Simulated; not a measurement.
# TlSbS2 (P1): convergence with wavefunction cutoff

Aim: find how far wavefunction cutoff must go before the results for TlSbS2 settle, at r2SCAN. This setting moves, with any that are tied to it; all else stays.

Program: an electronic-structure code. These are calculated values, not measurements. Logs are shortened: lines on timing, memory, paths and dates and some standing lists are left out, and cuts for length are marked.

**1. The cell of the first run**

The typed cell holds 4 atoms: a = 4.123 Å, b = 4.123 Å, c = 5.827 Å, α = 90.00°, β = 90.00°, γ = 90.00°.

The cell comes from a database or a generator and needn't be the stable form of this composition.

The cell isn't the ideal one: atoms moved at random, drawn with an rms of 0.05 Å.

**2. With wavefunction cutoff 200 eV**

input.yaml reads:

```yaml
crystal:
  lattice:
    - [4.122701, 0.0, 0.0]
    - [0.0, 4.122701, 0.0]
    - [0.0, 0.0, 5.826779]
  atoms:
    - { symbol: Tl, position: [0.004362, 0.005725, -0.001706] }
    - { symbol: Sb, position: [0.499119, 0.507437, 0.503792] }
    - { symbol: S, position: [0.507803, 0.500716, -0.005638] }
    - { symbol: S, position: [0.00384, 0.000169, 0.509109] }
hamiltonian:
  xc: r2scan
  pseudopotentials: { kind: paw }
kpoints:
  mp_grid: { grid: [5, 5, 4] }
scf:
  occupations: { method: fermi_dirac, width: 0.1 }
output:
  forces: true
  stress: true
  eigenvalues: true
basis:
  ecutwfc: "200 eV"
```

Potentials or basis: built-in PAW.

On the command line:

```sh
$ dft run input.yaml --threads 2 --pin off --max-ram 5632MiB --backend cpu --events-out ev --progress --plain --runs-dir out
```

Wall time 4.9 s (2 threads of Arm Neoverse V1, shared host); peak memory 0.38 GiB.

Results:

| Property | Result |
| --- | --- |
| Free energy | -19753.6039 eV |
| Pressure | 0.4 GPa |
| Largest force | 0.295 eV/Å |
| Band gap on the k mesh | none (metal or under the smearing width) |

**3. With wavefunction cutoff 250 eV**

input.yaml, as its differences from that of step 2:

```diff
@@ -22,2 +22,2 @@
 basis:
-  ecutwfc: "200 eV"
+  ecutwfc: "250 eV"
```

Potentials or basis: built-in PAW.

On the command line:

```sh
$ dft run input.yaml --threads 2 --pin off --max-ram 5632MiB --backend cpu --events-out ev --progress --plain --runs-dir out
```

It took 7 s on 2 threads of Arm Neoverse V1, shared host; peak memory 0.44 GiB.

Results:

```yaml
Free_energy: -19767.8424 eV
Pressure: -1.0 GPa
Largest_force: 0.287 eV/Å
Band_gap_on_the_k_mesh: none (metal or under the smearing width)
```

**4. With wavefunction cutoff 300 eV**

input.yaml, as its differences from that of step 3:

```diff
@@ -22,2 +22,2 @@
 basis:
-  ecutwfc: "250 eV"
+  ecutwfc: "300 eV"
```

On the command line:

```sh
$ dft run input.yaml --threads 2 --pin off --max-ram 5632MiB --backend cpu --events-out ev --progress --plain --runs-dir out
```

Run time: 7.7 s. Hardware: 2 threads of Arm Neoverse V1, shared host; peak memory 0.46 GiB.

What came out:

```
Free energy            : -19769.7355 eV
Pressure               : -1.2 GPa
Largest force          : 0.274 eV/Å
Band gap on the k mesh : none (metal or under the smearing width)
```

**5. With wavefunction cutoff 350 eV**

input.yaml, as its differences from that of step 4:

```diff
@@ -22,2 +22,2 @@
 basis:
-  ecutwfc: "300 eV"
+  ecutwfc: "350 eV"
```

On the command line:

```sh
$ dft run input.yaml --threads 2 --pin off --max-ram 5632MiB --backend cpu --events-out ev --progress --plain --runs-dir out
```

Wall time 9.7 s (2 threads of Arm Neoverse V1, shared host); peak memory 0.43 GiB.

Results:

* Free energy: -19769.9261 eV
* Pressure: -1.2 GPa
* Largest force: 0.273 eV/Å
* Band gap on the k mesh: none (metal or under the smearing width)

**6. With wavefunction cutoff 400 eV**

input.yaml, as its differences from that of step 5:

```diff
@@ -22,2 +22,2 @@
 basis:
-  ecutwfc: "350 eV"
+  ecutwfc: "400 eV"
```

Potentials or basis: built-in PAW.

On the command line:

```sh
$ dft run input.yaml --threads 2 --pin off --max-ram 5632MiB --backend cpu --events-out ev --progress --plain --runs-dir out
```

Run time: 12 s. Hardware: 2 threads of Arm Neoverse V1, shared host; peak memory 0.47 GiB.

The run converged. Its results:

| Quantity | Value |
| --- | --- |
| Free energy | -19769.9352 eV |
| Pressure | -1.2 GPa |
| Largest force | 0.273 eV/Å |
| Band gap on the k mesh | none (metal or under the smearing width) |

**7. With wavefunction cutoff 450 eV**

input.yaml, as its differences from that of step 6:

```diff
@@ -22,2 +22,2 @@
 basis:
-  ecutwfc: "400 eV"
+  ecutwfc: "450 eV"
```

On the command line:

```sh
$ dft run input.yaml --threads 2 --pin off --max-ram 5632MiB --backend cpu --events-out ev --progress --plain --runs-dir out
```

Run time: 14 s. Hardware: 2 threads of Arm Neoverse V1, shared host; peak memory 0.51 GiB.

It converged, with:

```yaml
Free_energy: -19769.9376 eV
Pressure: -1.2 GPa
Largest_force: 0.273 eV/Å
Band_gap_on_the_k_mesh: none (metal or under the smearing width)
```

**8. With wavefunction cutoff 500 eV**

input.yaml, as its differences from that of step 7:

```diff
@@ -22,2 +22,2 @@
 basis:
-  ecutwfc: "450 eV"
+  ecutwfc: "500 eV"
```

On the command line:

```sh
$ dft run input.yaml --threads 2 --pin off --max-ram 5632MiB --backend cpu --events-out ev --progress --plain --runs-dir out
```

Run time: 15 s. Hardware: 2 threads of Arm Neoverse V1, shared host; peak memory 0.54 GiB.

Results (log left out):

* Free energy: -19769.9393 eV
* Pressure: -1.2 GPa
* Largest force: 0.273 eV/Å
* Band gap on the k mesh: none (metal or under the smearing width)

**9. With wavefunction cutoff 600 eV**

input.yaml, as its differences from that of step 8:

```diff
@@ -22,2 +22,2 @@
 basis:
-  ecutwfc: "500 eV"
+  ecutwfc: "600 eV"
```

Potentials or basis: built-in PAW.

On the command line:

```sh
$ dft run input.yaml --threads 2 --pin off --max-ram 5632MiB --backend cpu --events-out ev --progress --plain --runs-dir out
```

Run time: 21 s. Hardware: 2 threads of Arm Neoverse V1, shared host; peak memory 0.65 GiB.

It converged, with:

| Quantity | Value |
| --- | --- |
| Free energy | -19769.9409 eV |
| Pressure | -1.2 GPa |
| Largest force | 0.273 eV/Å |
| Band gap on the k mesh | none (metal or under the smearing width) |

**10. With wavefunction cutoff 800 eV**

input.yaml, as its differences from that of step 9:

```diff
@@ -22,2 +22,2 @@
 basis:
-  ecutwfc: "600 eV"
+  ecutwfc: "800 eV"
```

Potentials or basis: built-in PAW.

On the command line:

```sh
$ dft run input.yaml --threads 2 --pin off --max-ram 5632MiB --backend cpu --events-out ev --progress --plain --runs-dir out
```

Output:

```text
Warning: RAYON_NUM_THREADS=2 ignored (pool sized by the plan → 2); use --threads N
Engine: dft, aarch64-unknown-linux-gnu
Pseudopotentials: kind: paw
Pseudopotential: Tl, paw, valence charge 13, recommended cutoff 500 eV (meta_gga), Tl.paw
Pseudopotential: Sb, paw, valence charge 15, recommended cutoff 500 eV (meta_gga), Sb.paw
Pseudopotential: S, paw, valence charge 6, recommended cutoff 500 eV (meta_gga), S.paw
Functional definition: r2SCAN
  parameter k0 = 0.174
  parameter k1 = 0.065
  parameter a1 = 4.9479
  exchange = r2scan_x(k0 = k0, k1 = k1, a1 = a1)
  correlation = r2scan_c
Crystal: 4 atoms, lattice volume = 99.036 Å³
Basis set: ecut = 800 eV, 5135 PW (Γ), exchange–correlation on 160×160×216 points (64 copies of the dense FFT grid, shifted against one another)
Bands: 24, of which v1, the nominal top of the filled ones, is band 20 counted from 1 (19 counted from 0)
Symmetry: 1 space group operations
Space group: P1 (ITA 1), of the structure as read, at distance tolerance 4.6e-5 Å
k-points: 51 of 100 (time reversal used)
Non-local potential: Tl, projectors of the file, l = 0: 2, l = 1: 2, l = 2: 2, l = 3: 1
Non-local potential: Sb, projectors of the file, l = 0: 2, l = 1: 2, l = 2: 2, l = 3: 2
Non-local potential: S, projectors of the file, l = 0: 2, l = 1: 2, l = 2: 2
PAW form: soft (Blöchl's): semilocal exchange-correlation on the pseudo side does not see the compensation charge
PAW frozen core: Tl, regenerated for the run's functional (the file was generated under x = pbe(κ = 0.804, μ = 0.2195149727645171), c = pbe(β = 0.06672455060314922))
[... 14 lines left out ...]
SCF iter   6: F=—  HF=-19769.942733 eV  |F-HF|=—  |Δ(HF+E_count)|=   3.05e-6  Δρ=2.21e-5  dr2=7.23e-7  dr2_τ=2.54e-8  ethr=2.46e-8  ⟨swp⟩=2.0  Hψ=1873  notcnv=0
SCF iter   7: F=-19769.942734 eV  HF=-19769.942734 eV  |F-HF|=2.62e-8  |Δ(HF+E_count)|=   2.60e-7  Δρ=5.78e-6  dr2=6.13e-8  dr2_τ=5.79e-9  ethr=2.50e-10  ⟨swp⟩=6.9  Hψ=6527  notcnv=0
SCF 1 converged in 7 iterations: F = -19769.942734 eV  dr2 = 6.13e-8
SCF converged after 7 iterations
Free energy (F): -19769.942734 eV
Harris-Foulkes:  -19769.942734 eV  (|F-HF|=2.62e-8)
Internal energy: -19769.890173 eV  (E = F + TS)
E sigma→0 (E₀):  -19769.916453 eV
Entropy (-TS):   -0.052560 eV (-13.140 meV/atom)
Fermi energy:    8.335503 eV
--- Per-component energies (eV) ---
  E_band       = -204.936101
  E_kinetic    = 749.600022
  E_local      = -2789.746081  (includes V_loc(G=0)·N_el)
  E_nonlocal   = 736.731042
  E_hartree    = 1154.981575
  E_xc         = -527.161563
  E_vxc        = -445.382643  (∫ρ·V_xc dr)
  E_paw        = -16011.310140  (= ΣΔE_a)
  E_vpaw       = -793.842951  (= ΣTr[D̂ρ^β])
  E_aug_tail   = 0.000002  (compensation charges beyond the density's cutoff)
  E_vtau       = 27.743185  (kinetic-family band-sum trace: ∫τ·v_τ [+ j·A + Jᵃ·Aᵃ] dr)
  E_ewald      = -3084.311295
  E_core_change = 1.326264  (= ΣΔE_core)
  E_smearing   = -0.052560  (= −TS)
  E_closure    = -0.000000  (closes the sum)
  Σ components = -19769.942734   (vs F -19769.942734, Δ=0.00e0)
--- Forces (eV/Å), atoms counted from 1 ---
  atom   1  Tl     0.02412729    -0.04073404     0.21362145
  atom   2  Sb    -0.01118521     0.04924977     0.17973730
  atom   3  S     -0.07263919     0.06771924    -0.13836128
  atom   4  S      0.05970191    -0.07624468    -0.25497037
  max |Σ_I F_I| component: 2.71e-5 eV/Å
--- Stress (GPa, compression-positive) ---
       -1.133033       0.010676      -0.006977
        0.010676      -1.131148      -0.009122
       -0.006977      -0.009122      -1.263040
  P = ⅓ Tr σ = -1.1757 GPa (-11.757 kbar)
--- Band table (eV; the first three rows and the last of 51) ---
  k-point 0: bands = ["-22.3249", "-22.3120", "-22.2676", "-22.2671", "-22.2501", "-6.4479", "-5.1086", "-2.9228", "-2.8384", "-2.8282", "-2.8281", "-2.4152", "0.4095", "2.4289", "3.9997", "4.0027", "4.4652", "5.7390", "5.9446", "5.9462", "11.6959", "11.8197", "12.0403", "12.4347"]
  k-point 1: bands = ["-22.3249", "-22.3120", "-22.2677", "-22.2671", "-22.2499", "-6.3021", "-5.1969", "-2.9226", "-2.8383", "-2.8324", "-2.8323", "-2.6535", "0.0478", "3.0484", "4.1129", "4.1230", "4.3563", "5.7958", "5.7973", "7.0502", "10.5515", "11.6079", "11.6739", "12.0973"]
  k-point 2: bands = ["-22.3249", "-22.3120", "-22.2677", "-22.2671", "-22.2496", "-6.0995", "-5.3502", "-2.9225", "-2.8615", "-2.8383", "-2.8365", "-2.8364", "-0.1754", "2.9118", "4.2631", "4.2698", "5.6164", "5.6215", "6.2065", "6.9193", "9.5682", "11.5224", "11.5672", "12.2235"]
  k-point 50: bands = ["-22.3182", "-22.3163", "-22.2691", "-22.2676", "-22.2463", "-5.4704", "-4.9974", "-2.9263", "-2.8873", "-2.8430", "-2.7942", "-2.6624", "-1.3208", "1.8223", "3.5425", "4.4901", "5.1354", "5.4722", "6.0310", "7.9977", "9.1810", "10.3749", "10.9481", "12.6055"]
```

Run time: 25 s. Hardware: 2 threads of Arm Neoverse V1, shared host; peak memory 0.81 GiB.

What came out:

```
Free energy            : -19769.9427 eV
Pressure               : -1.2 GPa
Largest force          : 0.273 eV/Å
Band gap on the k mesh : none (metal or under the smearing width)
```

**11. Summary**

| wavefunction cutoff | energy less the tightest run, at zero smearing (meV/atom) | pressure (GPa) | largest force (eV/Å) | SCF cycles | CPU time (s) | peak memory (GiB) |
| --- | --- | --- | --- | --- | --- | --- |
| 200 eV | 4084.23 | 0.44 | 0.295 | 8 | 9.6 | 0.38 |
| 250 eV | 524.98 | -0.96 | 0.287 | 8 | 14 | 0.44 |
| 300 eV | 51.79 | -1.17 | 0.274 | 7 | 15 | 0.46 |
| 350 eV | 4.15 | -1.16 | 0.273 | 7 | 19 | 0.43 |
| 400 eV | 1.89 | -1.18 | 0.273 | 7 | 24 | 0.47 |
| 450 eV | 1.29 | -1.18 | 0.273 | 7 | 28 | 0.51 |
| 500 eV | 0.85 | -1.18 | 0.273 | 7 | 30 | 0.54 |
| 600 eV | 0.45 | -1.18 | 0.273 | 7 | 41 | 0.65 |
| 800 eV | 0.00 | -1.18 | 0.273 | 7 | 50 | 0.81 |

Against the tightest run, the energy stays within 1 meV/atom from 500 eV on; the pressure stays within 0.1 GPa from 300 eV on; the largest force stays within 0.005 eV/Å from 300 eV on. The tightest run that finished is the yardstick and may itself not be fully converged.

Caveats: the PAW data sets come from PBE, with cores solved anew for the run's functional, which leaves a small shift of forces and pressure.
